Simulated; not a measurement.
A run of the program:

The input input.yaml:

```yaml
crystal:
  lattice:
    - [-2.236154, 2.236154, 5.067373]
    - [2.236154, -2.236154, 5.067373]
    - [2.236154, 2.236154, -5.067373]
  atoms:
    - { symbol: Ir, position: [0.347716, 0.347716, 0.0], spin: 0.6 }
    - { symbol: Eu, position: [0.000351, 0.000351, 0.0], spin: 7.0 }
    - { symbol: Ge, position: [0.584381, 0.584381, 0.0] }
    - { symbol: Ge, position: [0.745076, 0.245076, 0.5] }
    - { symbol: Ge, position: [0.245076, 0.745076, 0.5] }
hamiltonian:
  xc: pbe
  pseudopotentials: { kind: paw }
magnetization:
  spin_polarized: true
kpoints:
  mp_grid: { grid: [8, 8, 8] }
  band_path:
    path:
      - [[0.0, 0.0, 0.0], [0.0, 0.0, 0.5], [-0.0973660781, 0.0973660781, 0.5], [-0.298683039, 0.298683039, 0.298683039], [0.0, 0.0, 0.0], [0.5, 0.5, -0.5], [0.298683039, 0.701316961, -0.298683039], [0.0, 0.5, 0.0], [0.25, 0.25, 0.25], [0.5, 0.5, -0.0973660781], [0.5, 0.5, -0.5]]
      - [[0.0, 0.0, 0.5], [0.25, 0.25, 0.25]]
    npoints: 14
scf:
  occupations: { method: fermi_dirac, width: 0.05 }
  n_extra_bands: 12
output:
  forces: true
  stress: true
  eigenvalues: true
  fatbands: false
```

Potentials or basis: built-in PAW.

Command:

```bash
$ dft run input.yaml --threads 2 --pin off --max-ram 5632MiB --backend cpu --events-out ev --progress --plain --runs-dir out
```

Hardware: 2 threads of Intel(R) Xeon(R) 6975P-C (Granite Rapids), on a shared host.

Problem. How long does it take, and how much memory?

Solution. It took 52 s on 2 threads of Intel(R) Xeon(R) 6975P-C (Granite Rapids), on a shared host, peak memory 0.97 GiB. Counts: scf iterations 15, plane waves 1985, k points 59, bands 50.
